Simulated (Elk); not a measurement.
Crystal: NaI.

```xyz
2
Lattice="0.0000 3.2364 3.2364 3.2364 0.0000 3.2364 3.2364 3.2364 0.0000" Properties=species:S:1:pos:R:3 pbc="T T T"
I     3.2364    3.2364    3.2364
Na    0.0000    0.0000    0.0000
```

Base run:

* Program: Elk 11.2.3 (patched build)
* Functional: LDA
* Potentials or basis: APW+lo
* rgkmax: 8
* k mesh: 7 × 7 × 7
* Occupations: fermi-dirac, width 0.05 eV
* Spin: spin-orbit coupling, no magnetisation

Its results: band gap on the k mesh 2.99 eV, direct.

Q: The run is repeated on the same cell with these changes: spin from spin-orbit coupling, no magnetisation to no spin polarisation. What comes out?

A: Band gap on the k mesh 3.33 eV, direct.

Spin-orbit coupling splits the band edges, which narrows the gap.

Caveats: some core charge leaks from the spheres; spin-orbit coupling enters by a second variation, which tends to give splittings of heavy p shells too low and no reliable volumes (some runs); spin-orbit coupling is left out, which moves the levels of the heavy elements (some runs).

Wall time of the runs with 2 atoms in the input: LDA band structure, 14 s; LDA band structure with spin-orbit coupling, 53 s. They ran on 4 threads of Arm Neoverse V2. Launch command: `OMP_NUM_THREADS=4 elk`. The times give a sense of scale, and aren't a controlled comparison. The hosts were shared with other jobs, which can slow a run.
